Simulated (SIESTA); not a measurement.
# SnGeN2 (Ima2) in SIESTA: notebook, part 2 of 2

SIESTA 5.4.2. The steps go on from the part before.

**3. Band structure, PBEsol**

File SnGeN2.fdf:

```
SystemName                      SnGeN2
SystemLabel                     SnGeN2
NumberOfSpecies                 3
NumberOfAtoms                   8
%block ChemicalSpeciesLabel
  1  50 Sn
  2  32 Ge
  3   7 N
%endblock ChemicalSpeciesLabel

LatticeConstant                 1.0 Ang
%block LatticeVectors
    -2.8516060000     3.9018890000     2.5748195000
     2.8516060000    -3.9018890000     2.5748195000
     2.8516060000     3.9018890000    -2.5748195000
%endblock LatticeVectors
AtomicCoordinatesFormat         Fractional
%block AtomicCoordinatesAndAtomicSpecies
     0.5805940000     0.9490620000     0.1315320000  1  Sn
     0.8175300000     0.4490620000     0.8684680000  1  Sn
     0.1203020000     0.0022800000     0.6180220000  2  Ge
     0.3842580000     0.5022800000     0.3819780000  2  Ge
     0.4036200000     0.4036200000     0.0000000000  3  N
     0.4036200000     0.9036200000     0.5000000000  3  N
     0.7492160000     0.6450390000     0.6041770000  3  N
     0.0408620000     0.1450390000     0.3958230000  3  N
%endblock AtomicCoordinatesAndAtomicSpecies

%block kgrid.MonkhorstPack
    7   0   0  0.0
    0   7   0  0.0
    0   0   7  0.0
%endblock kgrid.MonkhorstPack
XC.Functional                   GGA
XC.Authors                      PBEsol
PAO.BasisSize                   DZP
PAO.EnergyShift                 0.003 Ry
Mesh.Cutoff                     800 Ry
OccupationFunction              FD
ElectronicTemperature           0.05 eV
MaxSCFIterations                120
SCF.MustConverge                false
SCF.Mixer.Method                Pulay
SCF.Mixer.Weight                0.25
SCF.Mixer.History               8
SCF.DM.Tolerance                5.0e-05
SCF.H.Tolerance                 1.0e-03 eV
WriteForces                     true
Charge.Mulliken                 end
BandLinesScale                  ReciprocalLatticeVectors
%block BandLines
    1    0.000000   0.000000   0.000000  \Gamma
   11    0.358864   0.358864  -0.358864  X
    3    0.242391   0.475337  -0.242391  L
    5    0.000000   0.500000   0.000000  T
    5    0.250000   0.250000   0.250000  W
    7    0.500000   0.000000   0.000000  R
    6    0.641136  -0.358864   0.358864  X1
    4    0.500000  -0.500000   0.500000  Z
   10    0.000000   0.000000   0.000000  \Gamma
   10   -0.383527   0.383527   0.383527  Y
    6    0.000000   0.000000   0.500000  S
    7    0.250000   0.250000   0.250000  W
    1   -0.242391   0.524663   0.242391  L1
    4   -0.383527   0.383527   0.383527  Y
    1    0.383527  -0.383527   0.616473  Y1
    3    0.500000  -0.500000   0.500000  Z
%endblock BandLines
%block PAO.Basis
  Sn 4
  n=5 0 2
    6.406 0.000
  n=5 1 2
    8.599 0.000
  n=4 2 2
    3.767 0.000
  n=5 2 1
    8.599
  Ge 4
  n=4 0 2
    5.960 0.000
  n=4 1 2
    8.130 0.000
  n=3 2 2
    3.189 0.000
  n=4 2 1
    8.130
%endblock PAO.Basis
```

Potentials or basis: PseudoDojo 0.4 standard (PBEsol files), DZP (energy shift 0.003 Ry; two zetas on semicore shells).

Launch:

```bash
$ siesta < SnGeN2.fdf > SnGeN2.out 2>&1
```

SnGeN2.out:

```text
Version         : 5.4.2

[... 6 lines left out ...]
 NOTE: Please see the manual for full details and compatibility measures.

reinit: Reading from standard input
reinit: Dumping input in INPUT_TMP.99690
************************** Dump of input data file ****************************
SystemName                      SnGeN2
SystemLabel                     SnGeN2
NumberOfSpecies                 3
NumberOfAtoms                   8
%block ChemicalSpeciesLabel
  1  50 Sn
  2  32 Ge
  3   7 N
%endblock ChemicalSpeciesLabel
LatticeConstant                 1.0 Ang
%block LatticeVectors
    -2.8516060000     3.9018890000     2.5748195000
     2.8516060000    -3.9018890000     2.5748195000
     2.8516060000     3.9018890000    -2.5748195000
%endblock LatticeVectors
AtomicCoordinatesFormat         Fractional
%block AtomicCoordinatesAndAtomicSpecies
     0.5805940000     0.9490620000     0.1315320000  1  Sn
     0.8175300000     0.4490620000     0.8684680000  1  Sn
     0.1203020000     0.0022800000     0.6180220000  2  Ge
     0.3842580000     0.5022800000     0.3819780000  2  Ge
     0.4036200000     0.4036200000     0.0000000000  3  N
     0.4036200000     0.9036200000     0.5000000000  3  N
     0.7492160000     0.6450390000     0.6041770000  3  N
     0.0408620000     0.1450390000     0.3958230000  3  N
%endblock AtomicCoordinatesAndAtomicSpecies
%block kgrid.MonkhorstPack
    7   0   0  0.0
    0   7   0  0.0
    0   0   7  0.0
%endblock kgrid.MonkhorstPack
XC.Functional                   GGA
XC.Authors                      PBEsol
PAO.BasisSize                   DZP
PAO.EnergyShift                 0.003 Ry
Mesh.Cutoff                     800 Ry
OccupationFunction              FD
ElectronicTemperature           0.05 eV
[... 940 lines left out ...]
    Basis Pressure for species 2(Ge) :      0.2000000 GPa
    Basis Pressure for species 3(N) :      0.2000000 GPa

    Orbital volume contribution        =           6.894622 eV
    (Free)E + p_basis*V_orbitals       =      -10249.147357 eV
    (Free)Eharris+ p_basis*V_orbitals  =      -10249.147357 eV

mulliken: Atomic and Orbital Populations:

Species: Sn
Atom  Qatom  Qorb
               5s      5s      5py     5pz     5px     5py     5pz     5px
               4dxy    4dyz    4dz2    4dxz    4dx2-y2 4dxy    4dyz    4dz2
               4dxz    4dx2-y2 5dxy    5dyz    5dz2    5dxz    5dx2-y2
   1 12.855   1.648   0.040   0.296   0.042   0.247   0.169   0.293   0.077
              1.953   1.954   1.952   1.949   1.952   0.051   0.049   0.051

              0.056   0.052  -0.016   0.030   0.027  -0.019   0.004
   2 12.855   1.648   0.040   0.296   0.042   0.247   0.169   0.293   0.077
              1.953   1.954   1.952   1.949   1.952   0.051   0.049   0.051

              0.056   0.052  -0.016   0.030   0.027  -0.019   0.004

Species: Ge
Atom  Qatom  Qorb
               4s      4s      4py     4pz     4px     4py     4pz     4px
               3dxy    3dyz    3dz2    3dxz    3dx2-y2 3dxy    3dyz    3dz2
               3dxz    3dx2-y2 4dxy    4dyz    4dz2    4dxz    4dx2-y2
   3 13.519   0.875   0.257   0.638   0.597   0.906  -0.000   0.058  -0.191
              1.972   1.968   1.975   1.973   1.974   0.040   0.036   0.035

              0.036   0.035   0.092   0.016   0.036   0.094   0.098
   4 13.519   0.875   0.257   0.638   0.597   0.906  -0.000   0.058  -0.191
              1.972   1.968   1.975   1.973   1.974   0.040   0.036   0.035

              0.036   0.035   0.092   0.016   0.036   0.094   0.098

Species: N
Atom  Qatom  Qorb
               2s      2s      2py     2pz     2px     2py     2pz     2px
               3Pdxy   3Pdyz   3Pdz2   3Pdxz   3Pdx2-y2
   5  5.877   1.895  -0.163   1.567   1.574   1.405  -0.169  -0.185  -0.097
              0.013   0.011   0.007   0.014   0.008
   6  5.877   1.895  -0.163   1.567   1.574   1.405  -0.169  -0.185  -0.097
              0.013   0.011   0.007   0.014   0.008
   7  5.748   1.789  -0.087   1.230   1.096   1.822   0.017   0.102  -0.266
              0.005   0.009   0.014   0.006   0.013
   8  5.748   1.789  -0.087   1.230   1.096   1.822   0.017   0.102  -0.266
              0.005   0.009   0.014   0.006   0.013

mulliken: Qtot =       76.000

Mulliken Atomic Populations:
Atom #   charge [q] valence [e]  Species
     1     1.144724   12.855276  Sn
     2     1.144709   12.855291  Sn
     3     0.480671   13.519329  Ge
     4     0.480646   13.519354  Ge
     5    -0.877468    5.877468  N
     6    -0.877469    5.877469  N
     7    -0.747909    5.747909  N
     8    -0.747905    5.747905  N
 Total     0.000000

Job completed
```

Wall time 6.6 min (1 thread of Intel Xeon Platinum 8375C at 2.90GHz (Ice Lake), shared host); peak memory 0.85 GiB.

What came out:

```yaml
Free_energy: -10256.0420 eV
Pressure: -0.9 GPa
Largest_force: 0.467 eV/Å
Band_gap_on_the_k_mesh: 0.74 eV, indirect (least direct gap 1.62 eV)
Band_gap_along_the_path: 0.67 eV, indirect (least direct gap 1.49 eV)
```

Forces on the atoms (eV/Å):
```
Sn   0.000 -0.404  0.235
Sn   0.000  0.403  0.235
Ge   0.000 -0.092 -0.112
Ge   0.001  0.091 -0.113
N    0.000  0.000  0.083
N    0.000  0.000  0.083
N    0.000  0.058 -0.205
N    0.000 -0.058 -0.205
```

Levels at the corners of the path, in eV from the valence-band top:
```tsv
point	band 35	band 36	band 37	band 38	band 39	band 40	band 41	band 42
Γ	-2.24	-2.15	-1.26	-1.08	1.05	1.14	4.62	4.79
X	-2.23	-1.97	-1.60	-1.53	1.19	2.19	2.59	3.72
L	-2.46	-2.17	-1.63	-0.87	1.59	2.55	3.05	3.24
T	-2.33	-2.33	-0.97	-0.97	2.86	2.86	3.17	3.17
W	-2.20	-2.20	-0.95	-0.95	2.45	2.45	3.65	3.65
R	-2.83	-1.83	-1.37	-0.83	1.85	2.46	2.98	3.76
X1	-2.23	-1.97	-1.60	-1.53	1.19	2.19	2.59	3.72
Z	-1.87	-1.73	-1.59	-0.93	1.48	3.11	3.15	3.46
Γ	-2.24	-2.15	-1.26	-1.08	1.05	1.14	4.62	4.79
Y	-2.63	-2.21	-1.37	-0.29	1.59	3.03	3.17	3.64
S	-2.51	-1.94	-1.16	-0.17	1.32	2.03	3.05	3.82
W	-2.20	-2.20	-0.95	-0.95	2.45	2.45	3.65	3.65
L1	-2.46	-2.17	-1.63	-0.87	1.59	2.55	3.05	3.24
Y	-2.63	-2.21	-1.37	-0.29	1.59	3.03	3.17	3.64
Y1	-2.63	-2.21	-1.37	-0.29	1.59	3.03	3.17	3.64
Z	-1.87	-1.73	-1.59	-0.93	1.48	3.11	3.15	3.46
```

Caveat: spin-orbit coupling is left out, which moves the levels of the heavy elements; the basis of atomic orbitals isn't converged, which shifts pressures, moduli and gaps. PBEsol gaps usually lie below the measured ones, often by a third to a half.

**4. The reference run**

An earlier run on the cell as given: functional PBE; potentials or basis PseudoDojo 0.4 standard (PBE files); basis DZP (energy shift 0.003 Ry; two zetas on semicore shells); grid cutoff 800 Ry; energy shift 0.003 Ry; k mesh 7 × 7 × 7; occupations fermi-dirac, width 0.05 eV; no spin polarisation.

- Pressure: 3.9 GPa
- Largest force: 0.645 eV/Å
- Band gap on the k mesh: 0.79 eV, indirect (least direct gap 1.65 eV)

**5. Overview**

| task | level | potentials or basis | gap on the mesh (eV) | pressure (GPa) | largest force (eV/Å) |
| --- | --- | --- | --- | --- | --- |
| band structure | PBE | PseudoDojo 0.4 standard (PBE files), DZP (energy shift 0.003 Ry; two zetas on semicore shells) | 0.79 | 3.9 | 0.64 |
| band structure | PBEsol | PseudoDojo 0.4 standard (PBEsol files), DZP (energy shift 0.003 Ry; two zetas on semicore shells) | 0.74 | -0.9 | 0.47 |
| single point | PBE | PseudoDojo 0.4 standard (PBE files), DZP (energy shift 0.003 Ry; two zetas on semicore shells) | 0.79 | 3.9 | 0.64 |

Alike in all rows: no spin polarisation; cell as given; k mesh 7 × 7 × 7; smearing fermi-dirac 0.05 eV; grid cutoff 800 Ry; energy shift 0.003 Ry.

Caveats: spin-orbit coupling is left out, which moves the levels of the heavy elements; the basis of atomic orbitals isn't converged, which shifts pressures, moduli and gaps; an odd mesh through Γ misses points on the zone boundary, where band edges often lie (some runs).

Absolute energies hang on the potentials; compare differences alone.
